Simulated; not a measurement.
**What DFT gives for BaTaS$_{3}$**

```yaml
crystal:
  lattice:
    - [6.92351, 0.00000, 0.00000]
    - [-3.46176, 5.99594, 0.00000]
    - [0.00000, 0.00000, 5.80904]
  atoms:
    - { symbol: Ba, position: [0.33330, 0.66670, 0.75000] }
    - { symbol: Ba, position: [0.66660, 0.33330, 0.25000] }
    - { symbol: S, position: [0.16860, 0.33720, 0.25000] }
    - { symbol: S, position: [0.83140, 0.16860, 0.75000] }
    - { symbol: S, position: [0.66280, 0.83140, 0.25000] }
    - { symbol: S, position: [0.83140, 0.66280, 0.75000] }
    - { symbol: S, position: [0.16860, 0.83140, 0.25000] }
    - { symbol: S, position: [0.33720, 0.16860, 0.75000] }
    - { symbol: Ta, position: [0.00000, 0.00000, 0.00000] }
    - { symbol: Ta, position: [0.00000, 0.00000, 0.50000] }
```

Level: PBE, no spin polarisation; 420 eV; 5×5×5 Γ-centred mesh; methfessel-paxton occupations (width 0.0295 eV); the program, fixed geometry.

Charges: Bader charges in e: Ba +1.53, Ta +1.83, S -1.12. In the mean Ta gives up most and S takes most.
Forces: The largest is on S7 (and as large on other atoms): 0.17 eV/Å, components (0.15, -0.09, 0.00). It makes 144° with the line to a nearest neighbour, Ta9 at 2.49 Å, pointing away from it.
Stress: The pressure is -0.4 GPa (compression positive), so with the atoms held at these fractions the cell is close to zero pressure. The principal stresses -1.6, 0.3, 0.3 GPa differ, so its shape would change too.
Electronic structure: It is a metal, with about 2.7 states/eV a cell as the mean within 0.25 eV of the Fermi level, mostly Ta d (58 %) and S p (28 %).

Origin: a database entry at a rescaled volume. Caveats: many states at the Fermi level without spin polarisation, so a magnetic state may lie lower.

Time and hardware: the run behind this (10 atoms in its input) took 2.1 min of wall time on one thread (processor not recorded). The program was a development build.
